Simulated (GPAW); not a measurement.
Something may be wrong with this GPAW 26.7.0 calculation of AlP.

File run.py:

```python
from ase.dft.bandgap import bandgap
from ase.io import read, write
from gpaw import GPAW, setup_paths

setup_paths.insert(0, '.')

atoms = read('AlP.cif')
atoms.set_initial_magnetic_moments([0.5, 0.0])

calc = GPAW(mode='lcao',
            h=0.2,
            basis='dz(dzp)',
            xc='PBE',
            kpts={'size': (1, 1, 1), 'gamma': True},
            occupations={'name': 'fermi-dirac', 'width': 0.05},
            convergence={'density': 1e-05, 'energy': 1e-05},
            maxiter=50,
            txt='gpaw.txt')
atoms.calc = calc
energy = atoms.get_potential_energy()
forces = atoms.get_forces()
calc.write('gs.gpw')
write('result.traj', atoms)
print(f'Energy: {energy:.6f} eV')
print('Forces (eV/A):')
print(forces.round(4))
print('Moments:', calc.get_magnetic_moments().round(3))
print('Fermi level:', round(calc.get_fermi_level(), 4), 'eV')
print(f'Gap: {bandgap(calc)[0]:.4f} eV, direct: {bandgap(calc, direct=True)[0]:.4f} eV')

path = atoms.cell.bandpath('GXWKGLUWLK,UX', npoints=100, eps=1e-4)
bs_calc = calc.fixed_density(kpts=path, symmetry='off', txt='bands.txt')
bs = bs_calc.band_structure()
bs.write('bs.json')
print(f'Gap on the path: {bandgap(bs_calc)[0]:.4f} eV')
```

AlP.cif

```cif
data_AlP
_cell_length_a 3.85443906
_cell_length_b 3.85443906
_cell_length_c 3.85443906
_cell_angle_alpha 60.00000000
_cell_angle_beta 60.00000000
_cell_angle_gamma 60.00000000
_space_group_name_H-M_alt 'P1'
_space_group_name_Hall 'P 1'
_space_group_IT_number 1
loop_
_space_group_symop_operation_xyz
'x,y,z'
loop_
_atom_site_label
_atom_site_type_symbol
_atom_site_symmetry_multiplicity
_atom_site_Wyckoff_symbol
_atom_site_fract_x
_atom_site_fract_y
_atom_site_fract_z
_atom_site_occupancy
P1 P 1 a 0.7651080000 0.7421450000 0.7593780000 1
Al1 Al 1 a -0.0068760000 0.0168390000 -0.0076690000 1
```

Potentials or basis: PAW data sets generated in the run's folder for this functional, lcao:dz(dzp).

Run with:

```console
$ gpaw-setup -f PBE Al P
$ OMP_NUM_THREADS=1 python run.py
```

gpaw.txt:

```text
__  _  _
 | _ |_)|_||  |
 |__||  | ||/\| - 26.7.0

Input parameters:
  mode=LCAO(),
  basis={'default': 'dz(dzp)'},
  convergence={'density': 1e-05, 'energy': 1e-05},
  h=0.2,
  kpts=MonkhorstPack(size=(1, 1, 1), gamma=True),
  maxiter=50,
  occupations=Occupations(name='fermi-dirac', width=0.05),
  xc=XC(name='PBE')

       AlP

Atoms  # Å, Bohr magnetons
|   | symbol |        x |        y |        z |    initial magnetic moments |
|---|--------|----------|----------|----------|-----------------------------|
| 0 |      P | 5.842827 | 3.322257 | 2.389866 | ( 0.0000,  0.0000,  0.5000) |
| 1 |     Al | 5.772828 | 1.160357 | 3.123001 | ( 0.0000,  0.0000,  0.0000) |

Unit cell  # Å
| periodic |        x |        y |        z |  lengths |    angles |
|----------|----------|----------|----------|----------|-----------|
|      yes | 3.854439 | 0.000000 | 0.000000 | 3.854439 | 60.000000 |
|      yes | 1.927220 | 3.338042 | 0.000000 | 3.854439 | 60.000000 |
|      yes | 1.927220 | 1.112681 | 3.147136 | 3.854439 | 60.000000 |
[... 288 lines left out ...]
|iter:   4| |    5.459695 |      c| -1.00 |  +0.0766|
|iter:   5| |    5.444027 |      c| -1.34 |  +0.0018|
|iter:   6| |    5.443976 |      c| -2.39 |  +0.0001|
|iter:   7| |    5.443957c|      c| -2.80 |  -0.0001|
|iter:   8| |    5.443952c|      c| -3.25 |  -0.0000|
|iter:   9| |    5.443949c|      c| -3.48 |  +0.0000|
|iter:  10| |    5.443949c|      c| -4.41 |  +0.0000|
|iter:  11| |    5.443949c|      c| -4.70 |  -0.0000|
|iter:  12| |    5.443949c|      c| -5.14c|  -0.0000|

Converged in 12 steps
Energy contributions relative to reference atoms: (reference = -15906.337403)

Energy contributions:
  Kinetic:          34.200376
  Coulomb:         -13.102896
  Zero:              0.022389
  External:          0.000000
  Xc:              -15.675920
  Entropy:          -0.000000
  Spinorbit:         0.000000
  ----------------------------
  Free energy:       5.443949
  Extrapolated:      5.443949

dipole moment: (10.159721, -1.774168, 6.752294)  # |e|*Ang

Total magnetic moment: (0.000000, 0.000000, -0.000001)

Local magnetic moments
|        x |        y |         z |
|----------|----------|-----------|
| 0.000000 | 0.000000 | -0.000002 |  # P    0
| 0.000000 | 0.000000 |  0.000004 |  # Al   1

Fermi level: 7.436
[... 17 lines left out ...]
Forces  # eV/Ang
|        x |        y |        z |
|----------|----------|----------|
|  0.04800 |  0.08304 | -0.04202 |  # P    0
| -0.04826 | -0.09258 |  0.04876 |  # Al   1

# Writing to gs.gpw (mode='')
```

On the terminal:

```text
Energy: 5.443949 eV
Forces (eV/A):
[[ 0.048   0.083  -0.042 ]
 [-0.0483 -0.0926  0.0488]]
Moments: [-0.  0.]
Fermi level: 7.4357 eV
[... 3 lines left out ...]
```

Task: How did it end, and where is the flaw?

Result: The run converged. The input holds a flaw that was put in on purpose: one k point for a small cell (kpts = {"size": [1, 1, 1], "gamma": true}). The program doesn't stop on it, so the numbers can't be trusted though the run ends normally.

Cost: the PBE band structure behind this (2 atoms in its input) took 5.5 s of wall time on one thread of AMD EPYC 9R45 (Zen 5). The host was shared with other jobs, which can slow a run.
